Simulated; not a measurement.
Si$_{2}$N$_{2}$O: input, output and frames of a trajectory

Computed with an electronic-structure code, DFT PBEsol, scalar-relativistic, plane waves, PAW. The runs took a 420 eV cutoff, a shifted (0.5, 0.5, 0.5 steps) 2×2×2 mesh and Fermi–Dirac smearing (0.052 eV). The mesh is coarse. No spin polarisation.

20 atoms, starting at 1.01 times the perfect crystal's volume (space group Cmc2_1); Langevin thermostat at 600 K (friction 0.02 fs⁻¹), fixed cell; 265 steps of 2 fs. The run is short and not equilibrated.

Self-consistency was reached.

Time: 7.5 min on 4 threads of Arm Neoverse V1 (shared host), peak memory 0.63 GiB.

Command:
```bash
dft run input.yaml --threads 4 --pin off --max-ram 9216MiB --backend cpu --events-out ev --progress --plain --runs-dir out
```

Input:
```yaml
crystal:
  lattice:
    - [0.0, 5.5357954967, 0.0]
    - [4.4755843331, 2.7678977483, -4.8811376018]
    - [-4.4755843331, 2.7678977483, -4.8811376018]
  atoms:
    - { symbol: Si, position: [0.7887454647, 0.5387219155, 0.1855605883] }
    - { symbol: Si, position: [0.2887454647, 0.0387219155, 0.6855605883] }
    - { symbol: Si, position: [0.7369720316, 0.9355605883, 0.2887219155] }
    - { symbol: Si, position: [0.2369720316, 0.4355605883, 0.7887219155] }
    - { symbol: Si, position: [0.7887454647, 0.1855605883, 0.5387219155] }
    - { symbol: Si, position: [0.2887454647, 0.6855605883, 0.0387219155] }
    - { symbol: Si, position: [0.7369720316, 0.2887219155, 0.9355605883] }
    - { symbol: Si, position: [0.2369720316, 0.7887219155, 0.4355605883] }
    - { symbol: "N", position: [0.9344731531, 0.4077543272, 0.9713744026] }
    - { symbol: "N", position: [0.4344731531, 0.9077543272, 0.4713744026] }
    - { symbol: "N", position: [0.4363981171, 0.2213744026, 0.6577543272] }
    - { symbol: "N", position: [0.9363981171, 0.7213744026, 0.1577543272] }
    - { symbol: "N", position: [0.9344731531, 0.9713744026, 0.4077543272] }
    - { symbol: "N", position: [0.4344731531, 0.4713744026, 0.9077543272] }
    - { symbol: "N", position: [0.4363981171, 0.6577543272, 0.2213744026] }
    - { symbol: "N", position: [0.9363981171, 0.1577543272, 0.7213744026] }
    - { symbol: O, position: [0.3234388664, 0.8885887663, 0.8885887663] }
    - { symbol: O, position: [0.8234388664, 0.3885887663, 0.3885887663] }
    - { symbol: O, position: [0.1493836009, 0.6385887663, 0.6385887663] }
    - { symbol: O, position: [0.6493836009, 0.1385887663, 0.1385887663] }
basis:
  ecutwfc: 420
kpoints:
  mp_grid: { grid: [2, 2, 2], shift: [0.5, 0.5, 0.5] }
hamiltonian:
  xc: pbesol
scf:
  occupations: { method: fermi_dirac, width: 0.0517 }
  lower_state_search: "off"
  convergence: { dr2_threshold: 1.0e-07 }
output:
  forces: true
  stress: true
md:
  timestep: 2.0
  n_steps: 265
  ensemble: nvt_langevin
  temperature: 600.0
  initial_velocities: maxwell_boltzmann
  seed: 24874
  friction: 0.02
```

Output (its end):
```
...
Harris-Foulkes:  -10265.684980 eV  (|F-HF|=9.55e-8)
Internal energy: -10265.684980 eV  (E = F + TS)
E sigma→0 (E₀):  -10265.684980 eV
Fermi energy:    7.832246 eV
--- Per-component energies (eV) ---
  E_band       = -186.632982
  E_kinetic    = 2149.740522
  E_local      = -4669.093916  (includes V_loc(G=0)·N_el)
  E_nonlocal   = 755.241558
  E_hartree    = 1641.831761
  E_xc         = -1221.108757
  E_vxc        = -1377.968886  (∫ρ·V_xc dr)
  E_paw        = -5591.392308  (= ΣΔE_a)
  E_vpaw       = -328.218903  (= ΣTr[D̂ρ^β])
  E_aug_tail   = 0.011088  (compensation charges beyond the density's cutoff)
  E_ewald      = -3331.533355
  E_core_change = 0.618427  (= ΣΔE_core)
  E_smearing   = -0.000000  (= −TS)
  E_closure    = 0.000000  (closes the sum)
  Σ components = -10265.684980   (vs F -10265.684980, Δ=0.00e0)
--- Forces (eV/Å), atoms counted from 1 ---
  atom   1  Si    -1.10715492    -0.44081046     0.05843967
  atom   2  Si    -1.09426075    -1.52813158    -0.87490384
  atom   3  Si     0.26807922     1.19156201     0.96335314
  atom   4  Si    -1.41652466     0.83257721    -1.21962010
  atom   5  Si     0.06390313     2.78112217    -0.71345851
  atom   6  Si    -0.69150080    -0.69333217     1.22310978
  atom   7  Si    -0.24804259    -3.39004747    -0.75577438
  atom   8  Si     2.43105462     0.89943022    -1.60468698
  atom   9  N      1.05700083     2.46749237    -1.89961914
  atom  10  N     -0.94596750    -2.57843007     0.62462777
  atom  11  N      0.85770015     0.64066667    -1.93744118
  atom  12  N      0.93972035     1.31539100    -0.20179011
  atom  13  N     -1.61513018     1.74005201     3.85206845
  atom  14  N     -0.04988642    -1.89697182     0.98912481
  atom  15  N     -0.37717182    -0.07308165     0.77648341
  atom  16  N      1.19983911    -0.97399458     0.59206587
  atom  17  O      0.94623095     0.32650966    -0.69910155
  atom  18  O     -0.03711416     0.09989757     0.38454426
  atom  19  O     -1.26124041    -1.10219587    -0.63460179
  atom  20  O      1.08055395     0.38223866     1.07711524
  max |Σ_I F_I| component: 8.81e-5 eV/Å
--- Stress (GPa, compression-positive) ---
        1.596171       3.282352       0.494125
        3.282350       1.183131      -0.792471
        0.494126      -0.792472       2.662609
  P = ⅓ Tr σ = 1.8140 GPa (18.140 kbar)
--- MD trajectory: 265 steps, t = 0.0 → 530.0 fs ---
  final state: T = 562.4 K   F+E_penalty+E_count = -10265.68498036 eV   E_kin = 1.453889 eV
```

Frames along the run (Å, eV/Å; dE is the potential energy from the first frame):

```xyz
20
Lattice="0.000 5.536 0.000 4.476 2.768 -4.881 -4.476 2.768 -4.881" Properties=species:S:1:pos:R:3:forces:R:3 pbc="T T T" time_fs=0.00 dE_eV=0.0000 T_K=570
Si    1.581    6.371   -3.535   -0.024    0.009   -0.004
Si   -2.895    3.603   -3.535   -0.024    0.009   -0.004
Si    2.895    7.468   -5.976    0.024   -0.009   -0.003
Si   -1.581    4.701   -5.976    0.024   -0.009   -0.003
Si   -1.581    6.371   -3.535    0.024    0.009   -0.004
Si    2.895    3.603   -3.535    0.024    0.009   -0.004
Si   -2.895    7.468   -5.976   -0.024   -0.009   -0.003
Si    1.581    4.701   -5.976   -0.024   -0.009   -0.003
N    -2.523    8.990   -6.732    0.049    0.000   -0.018
N     1.953    6.222   -6.732    0.049    0.000   -0.018
N    -1.953    4.849   -4.291   -0.049    0.000   -0.018
N     2.523    7.617   -4.291   -0.049    0.000   -0.018
N     2.523    8.990   -6.732   -0.049    0.000   -0.018
N    -1.953    6.222   -6.732   -0.049    0.000   -0.018
N     1.953    4.849   -4.291    0.049    0.000   -0.018
N    -2.523    7.617   -4.291    0.049    0.000   -0.018
O     0.000    6.710   -8.675    0.000   -0.063    0.043
O     0.000    6.710   -3.794    0.000   -0.063    0.043
O     0.000    4.362   -6.234    0.000    0.064    0.042
O     0.000    4.362   -1.353    0.000    0.064    0.042
20
Lattice="0.000 5.536 0.000 4.476 2.768 -4.881 -4.476 2.768 -4.881" Properties=species:S:1:pos:R:3:forces:R:3 pbc="T T T" time_fs=52.00 dE_eV=1.0135 T_K=458
Si    1.601    6.338   -3.484   -1.491   -1.381    1.358
Si   -2.853    3.554   -3.417   -1.077    2.140   -1.428
Si    2.874    7.455   -5.885    0.485    0.528   -0.082
Si   -1.533    4.734   -5.893   -0.728   -1.891    0.676
Si   -1.593    6.413   -3.504    0.026   -1.735   -0.265
Si    2.915    3.592   -3.432    2.137   -0.498   -0.432
Si   -2.928    7.434   -5.960    0.417    0.313    1.940
Si    1.615    4.634   -5.866    0.251    1.432   -0.936
N    -2.538    8.957   -6.607    0.334    1.211   -1.908
N     1.890    6.252   -6.598    0.367   -1.070   -0.097
N    -2.014    4.907   -4.257   -0.044   -1.458    0.813
N     2.539    7.543   -4.142    1.139    2.145   -1.725
N     2.543    9.004   -6.716    0.209   -0.792    1.515
N    -1.938    6.196   -6.643   -0.183    0.828   -0.733
N     2.044    4.802   -4.231   -0.723    0.688    0.497
N    -2.576    7.596   -4.211    0.154    0.390   -0.674
O     0.052    6.785   -8.631   -1.260   -1.164    0.730
O    -0.021    6.527   -3.914    1.696    0.669    0.864
O     0.050    4.367   -6.122   -1.096   -0.294   -0.105
O    -0.018    4.327   -1.297   -0.614   -0.061   -0.009
20
Lattice="0.000 5.536 0.000 4.476 2.768 -4.881 -4.476 2.768 -4.881" Properties=species:S:1:pos:R:3:forces:R:3 pbc="T T T" time_fs=106.00 dE_eV=1.4079 T_K=594
Si    1.627    6.322   -3.301    1.966    0.947   -2.886
Si   -2.782    3.703   -3.388   -3.411   -2.905   -1.090
Si    2.880    7.448   -5.859    0.988    0.080   -0.968
Si   -1.566    4.715   -5.775    0.069   -0.842   -2.077
Si   -1.418    6.403   -3.378   -1.973    1.325    0.620
Si    2.876    3.535   -3.484    1.018    0.234    1.339
Si   -2.853    7.471   -5.804   -1.292   -1.538   -1.920
Si    1.547    4.729   -5.825    1.664   -0.359   -0.216
N    -2.437    8.932   -6.594    0.758    0.961    1.831
N     1.880    6.240   -6.615    0.869    0.251    0.801
N    -1.852    4.880   -4.124    0.151    1.162    0.669
N     2.591    7.567   -4.239   -1.648   -1.036    2.794
N     2.525    8.995   -6.560    0.100    0.768   -1.432
N    -1.972    6.139   -6.612   -0.360    1.314   -0.597
N     1.974    4.859   -4.151    0.003   -0.423    0.079
N    -2.421    7.676   -4.212    1.390   -0.597    2.469
O     0.013    6.498   -8.639    1.497    1.058    0.528
O     0.142    6.828   -3.589   -1.943   -0.164   -0.041
O     0.009    4.394   -5.973   -0.895   -0.475   -0.343
O    -0.008    4.373   -1.325    1.050    0.238    0.442
20
Lattice="0.000 5.536 0.000 4.476 2.768 -4.881 -4.476 2.768 -4.881" Properties=species:S:1:pos:R:3:forces:R:3 pbc="T T T" time_fs=160.00 dE_eV=0.8509 T_K=534
Si    1.736    6.479   -3.415    0.963   -0.445    1.965
Si   -2.802    3.750   -3.403    0.954   -1.692    1.022
Si    2.988    7.611   -5.810    1.712   -1.399    0.403
Si   -1.447    4.705   -5.812    1.026    1.052    0.180
Si   -1.438    6.445   -3.413   -0.510    0.740    1.166
Si    3.040    3.740   -3.341    0.415   -0.661    0.469
Si   -2.686    7.556   -5.846   -1.475   -0.634    0.994
Si    1.692    4.741   -5.773    1.557    1.575   -0.168
N    -2.279    9.021   -6.611   -0.578    0.136   -0.644
N     2.112    6.285   -6.572   -0.566    0.522    0.008
N    -1.898    4.980   -4.160    0.566   -0.503   -0.359
N     2.678    7.728   -4.049    0.113    0.753   -1.999
N     2.665    9.110   -6.569   -0.031   -0.451   -0.459
N    -1.780    6.258   -6.524    0.299    0.287   -0.970
N     2.124    4.973   -4.075   -0.368   -0.958   -1.784
N    -2.311    7.730   -4.156   -0.325    0.971    0.190
O     0.126    6.914   -8.564   -0.416   -0.569    0.365
O     0.165    6.623   -3.519   -1.047    0.742   -0.613
O     0.172    4.334   -6.033   -1.750    0.264    0.303
O     0.161    4.505   -1.116   -0.539    0.269   -0.068
20
Lattice="0.000 5.536 0.000 4.476 2.768 -4.881 -4.476 2.768 -4.881" Properties=species:S:1:pos:R:3:forces:R:3 pbc="T T T" time_fs=212.00 dE_eV=1.2233 T_K=541
Si    1.710    6.516   -3.350    1.416    0.019   -0.102
Si   -2.665    3.696   -3.308    0.318   -0.455   -0.247
Si    3.096    7.576   -5.761    1.771   -0.246   -0.480
Si   -1.367    4.873   -5.843   -0.682   -1.404    0.704
Si   -1.399    6.404   -3.293   -2.884    1.256   -1.428
Si    3.065    3.707   -3.395    0.425    2.020    1.495
Si   -2.637    7.594   -5.789   -0.488    1.202    0.290
Si    1.723    4.814   -5.759    1.356   -1.264   -1.672
N    -2.317    9.154   -6.578   -0.079   -0.696    0.206
N     2.280    6.250   -6.499   -0.878    1.199   -1.355
N    -1.733    4.934   -4.128   -0.565    0.078    0.218
N     2.722    7.802   -4.110   -2.045   -2.810   -0.255
N     2.753    9.091   -6.535   -1.365   -0.220    1.444
N    -1.797    6.348   -6.583    0.378   -0.038   -0.261
N     2.249    5.032   -4.186   -0.527    0.174    2.216
N    -2.266    7.764   -4.125    0.690   -1.243    0.869
O     0.192    6.660   -8.241    0.915    0.716   -0.625
O     0.104    6.749   -3.473    3.891    0.583   -1.027
O     0.186    4.362   -6.064    0.149    0.849    0.228
O     0.265    4.480   -1.063   -1.796    0.278   -0.219
20
Lattice="0.000 5.536 0.000 4.476 2.768 -4.881 -4.476 2.768 -4.881" Properties=species:S:1:pos:R:3:forces:R:3 pbc="T T T" time_fs=264.00 dE_eV=1.4462 T_K=594
Si    1.877    6.547   -3.290   -1.430   -0.474    1.517
Si   -2.723    3.782   -3.319    2.873   -0.942    0.783
Si    3.182    7.540   -5.716   -1.893    0.909   -0.442
Si   -1.272    4.960   -5.607   -1.731   -1.254   -1.421
Si   -1.313    6.563   -3.270    0.947   -0.921    1.654
Si    3.124    3.792   -3.243    1.161   -1.030   -1.607
Si   -2.691    7.672   -5.672    0.930   -0.717   -0.278
Si    1.829    4.833   -5.710    0.982   -1.057    0.773
N    -2.297    9.216   -6.453    0.186   -0.031    0.902
N     2.280    6.254   -6.562   -0.496    1.677    0.890
N    -1.816    5.107   -4.000    0.173   -1.509   -0.437
N     2.680    7.786   -4.067    1.235    1.329    0.119
N     2.845    9.113   -6.449   -0.420   -0.044    0.405
N    -1.560    6.459   -6.448   -0.907    0.327    1.024
N     2.177    5.005   -3.945    0.320   -0.280   -1.959
N    -2.295    7.713   -3.947   -1.315    2.708   -2.289
O     0.268    6.819   -8.623   -3.235    0.025    0.605
O     0.272    6.722   -3.615   -0.366    0.510    0.192
O     0.243    4.448   -5.824    0.627    0.112   -0.276
O     0.225    4.304   -0.992    2.360    0.663   -0.155
20
Lattice="0.000 5.536 0.000 4.476 2.768 -4.881 -4.476 2.768 -4.881" Properties=species:S:1:pos:R:3:forces:R:3 pbc="T T T" time_fs=318.00 dE_eV=1.1543 T_K=604
Si    1.922    6.521   -3.324   -0.056    2.041    1.003
Si   -2.566    3.887   -3.245   -0.105    0.408    0.035
Si    3.181    7.803   -5.666    0.521   -0.462   -1.183
Si   -1.323    4.856   -5.803    2.227    2.696    2.348
Si   -1.237    6.611   -3.321    0.741    1.076    1.029
Si    3.159    3.804   -3.208    0.453    0.185   -1.169
Si   -2.560    7.736   -5.685   -0.632    0.459    0.446
Si    1.954    5.013   -5.765   -1.895    0.254    0.588
N    -2.100    9.170   -6.536   -1.119   -1.849   -0.854
N     2.216    6.576   -6.446    0.865   -0.192    0.133
N    -1.639    5.091   -4.065    0.026    0.709   -0.208
N     2.729    7.857   -4.052    0.900    1.143    1.186
N     2.795    9.285   -6.462    0.975   -0.648   -1.945
N    -1.843    6.410   -6.445    1.404   -0.854   -1.130
N     2.404    5.137   -4.094   -0.172   -1.809   -0.127
N    -2.072    7.997   -4.040    0.140   -2.241   -0.369
O     0.312    6.846   -8.341   -1.197    0.009    0.113
O     0.401    7.056   -3.385   -2.460   -1.229   -0.366
O     0.316    4.693   -5.993    0.165    0.289    0.198
O     0.317    4.763   -1.039   -0.781    0.017    0.273
20
Lattice="0.000 5.536 0.000 4.476 2.768 -4.881 -4.476 2.768 -4.881" Properties=species:S:1:pos:R:3:forces:R:3 pbc="T T T" time_fs=372.00 dE_eV=1.0951 T_K=598
Si    1.943    6.771   -3.077   -1.517   -0.754   -3.146
Si   -2.541    3.904   -3.161   -0.725    0.246   -1.434
Si    3.233    7.754   -5.655    0.101    1.294    0.792
Si   -1.191    5.069   -5.568   -1.043    0.478   -0.837
Si   -1.273    6.695   -3.143    0.792   -0.667   -0.070
Si    3.224    3.979   -3.202    0.942   -0.995    0.591
Si   -2.559    7.895   -5.666    0.685   -2.640    0.946
Si    1.936    5.080   -5.554   -0.715   -2.055   -2.379
N    -2.165    9.380   -6.353    1.024    0.288    0.993
N     2.294    6.511   -6.397    0.964    0.613    0.880
N    -1.622    5.152   -3.940    0.149    0.553    1.338
N     2.928    7.921   -3.923    0.141   -0.106   -0.502
N     2.797    9.287   -6.348   -0.310    0.666   -0.188
N    -1.665    6.523   -6.400   -0.191    1.358    0.055
N     2.158    5.101   -3.940    1.360    2.237    3.410
N    -2.182    7.897   -3.948   -0.966    1.506   -0.417
O     0.368    7.187   -8.254   -0.842   -0.884   -0.058
O     0.327    7.089   -3.379    0.390   -0.287    0.306
O     0.352    4.767   -5.780    0.411   -0.207   -0.672
O     0.354    4.890   -1.142   -0.649   -0.643    0.391
20
Lattice="0.000 5.536 0.000 4.476 2.768 -4.881 -4.476 2.768 -4.881" Properties=species:S:1:pos:R:3:forces:R:3 pbc="T T T" time_fs=424.00 dE_eV=1.2271 T_K=463
Si    2.059    6.773   -3.189   -0.890    1.085    1.161
Si   -2.411    4.081   -3.127   -2.293    0.808    0.192
Si    3.332    7.832   -5.601    1.190    0.665    1.615
Si   -1.126    5.017   -5.530   -0.721    1.819   -1.289
Si   -1.121    6.809   -3.114    0.767    1.248   -0.937
Si    3.318    4.030   -3.049   -1.032    0.666   -0.090
Si   -2.535    7.868   -5.441    1.299   -0.323   -2.230
Si    2.012    5.118   -5.668    0.675   -0.874    1.742
N    -2.161    9.384   -6.319    0.389   -0.461    0.462
N     2.334    6.667   -6.356    0.673   -0.270    1.164
N    -1.541    5.347   -3.871    0.003   -1.230   -0.585
N     2.975    8.110   -3.883   -0.699   -2.071   -0.775
N     3.035    9.379   -6.357   -0.768    0.483    1.125
N    -1.551    6.633   -6.237    0.598   -0.628   -0.207
N     2.337    5.270   -3.934    1.169   -0.762   -0.069
N    -2.070    8.140   -3.819    0.826   -2.180   -0.446
O     0.418    7.029   -8.121    1.298    0.787   -0.566
O     0.449    7.149   -3.362    0.309   -0.079   -0.317
O     0.457    4.673   -5.836   -0.739    0.095   -0.066
O     0.459    4.502   -0.850   -2.054    1.219    0.114
20
Lattice="0.000 5.536 0.000 4.476 2.768 -4.881 -4.476 2.768 -4.881" Properties=species:S:1:pos:R:3:forces:R:3 pbc="T T T" time_fs=476.00 dE_eV=1.2872 T_K=601
Si    2.061    6.886   -2.933    0.492   -0.931   -1.158
Si   -2.344    4.032   -3.006    2.267   -1.158    1.146
Si    3.435    7.931   -5.348   -0.203   -0.182   -2.901
Si   -1.080    5.074   -5.394    1.353    1.648   -0.880
Si   -1.122    6.822   -3.022    2.063   -0.354    3.161
Si    3.514    4.089   -3.093   -1.877   -1.532    2.670
Si   -2.334    7.894   -5.467    0.972   -1.301   -0.279
Si    2.089    5.171   -5.359   -0.092    0.368   -1.329
N    -1.973    9.417   -6.190   -0.177   -0.715    0.425
N     2.567    6.632   -6.209   -0.113    0.839    0.396
N    -1.432    5.310   -3.722   -0.104   -1.193   -0.459
N     3.056    8.042   -3.741   -0.093    0.886    1.404
N     3.062    9.508   -6.068    0.733   -1.720   -2.298
N    -1.484    6.537   -6.232    0.045    2.154   -0.739
N     2.508    5.320   -3.720   -0.357    0.971    0.723
N    -1.956    8.011   -3.790   -1.038    2.550   -0.117
O     0.615    7.144   -8.131   -1.798    0.403   -0.392
O     0.502    7.173   -3.278   -0.367   -0.275    0.391
O     0.526    4.821   -5.730   -0.317    0.039    0.748
O     0.566    4.949   -0.664   -1.389   -0.495   -0.514
20
Lattice="0.000 5.536 0.000 4.476 2.768 -4.881 -4.476 2.768 -4.881" Properties=species:S:1:pos:R:3:forces:R:3 pbc="T T T" time_fs=530.00 dE_eV=1.8193 T_K=562
Si    2.235    6.869   -2.970   -1.107   -0.441    0.058
Si   -2.285    4.106   -2.861   -1.094   -1.528   -0.875
Si    3.502    7.929   -5.457    0.268    1.192    0.963
Si   -0.995    5.297   -5.343   -1.417    0.833   -1.220
Si   -0.993    6.765   -3.027    0.064    2.781   -0.713
Si    3.492    4.125   -2.970   -0.692   -0.693    1.223
Si   -2.357    8.140   -5.351   -0.248   -3.390   -0.756
Si    2.193    5.141   -5.390    2.431    0.899   -1.605
N    -1.956    9.559   -6.101    1.057    2.467   -1.900
N     2.661    6.700   -6.159   -0.946   -2.578    0.625
N    -1.466    5.301   -3.688    0.858    0.641   -1.937
N     3.062    8.126   -3.760    0.940    1.315   -0.202
N     3.058    9.373   -6.319   -1.615    1.740    3.852
N    -1.395    6.885   -6.158   -0.050   -1.897    0.989
N     2.753    5.408   -3.803   -0.377   -0.073    0.776
N    -2.026    8.129   -3.690    1.200   -0.974    0.592
O     0.590    7.108   -7.841    0.946    0.327   -0.699
O     0.611    7.042   -3.300   -0.037    0.100    0.385
O     0.615    5.143   -5.416   -1.261   -1.102   -0.635
O     0.580    4.939   -0.967    1.081    0.382    1.077
```